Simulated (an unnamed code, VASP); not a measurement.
Cr: VASP beside the unnamed code

```
Cr
1.0
    -1.42392    1.42392    1.42392
     1.42392   -1.42392    1.42392
     1.42392    1.42392   -1.42392
Cr
1
Direct
  0.00000 0.00000 0.00000
```

Alike in both runs: task relaxation of cell and atoms; functional PBE; k mesh 20 × 20 × 20; occupations fermi-dirac, width 0.15 eV; no spin polarisation.

```csv
,VASP,unnamed code
version,VASP 6.6.1,unnamed code
potentials or method,"VASP PAW PBE potentials, release 64 (Cr_pv)","scalar-relativistic, plane waves, PAW"
plane-wave cutoff (eV),600,420
valence electrons in the cell,12,14
```

The unnamed code gave:

```
gap on the k mesh at the Fermi level, each at its own relaxed structure (eV) : none
relaxed volume (Å³/atom)                                                     : 11.57
relaxed cell length with the largest relative difference (Å)                 : 2.468
```

Task: Estimate VASP's values.

Result: gap on the k mesh at the Fermi level, each at its own relaxed structure (eV): none; relaxed volume (Å³/atom): 11.54; relaxed cell length with the largest relative difference (Å): 2.466.

A gap of «none» marks a metal or a gap that the smearing closes. The two sets of potentials don't hold the same shells in valence.

Caveats: the run has no spin polarisation. Spin polarisation is off, so any magnetic state and its effect on volume and gap are missing.

Cost of the runs:

|  | VASP | unnamed code |
| --- | --- | --- |
| wall time | not given | 12 s |
| run on | 1 core | 1 thread |
| processor | AMD EPYC 7R13 | not recorded |
| launch command | `mpirun -np 1 vasp_std > vasp.out` | `dft run input.yaml --threads 1 --pin off --max-ram 2560MiB --backend cpu --events-out ev --progress --plain --runs-dir out` |

Each time is that of a single run on a shared host, so it is rough. The unnamed code's time covers its whole relaxation, of 4 steps. The unnamed code was a development build. These times show the scale of the cost.
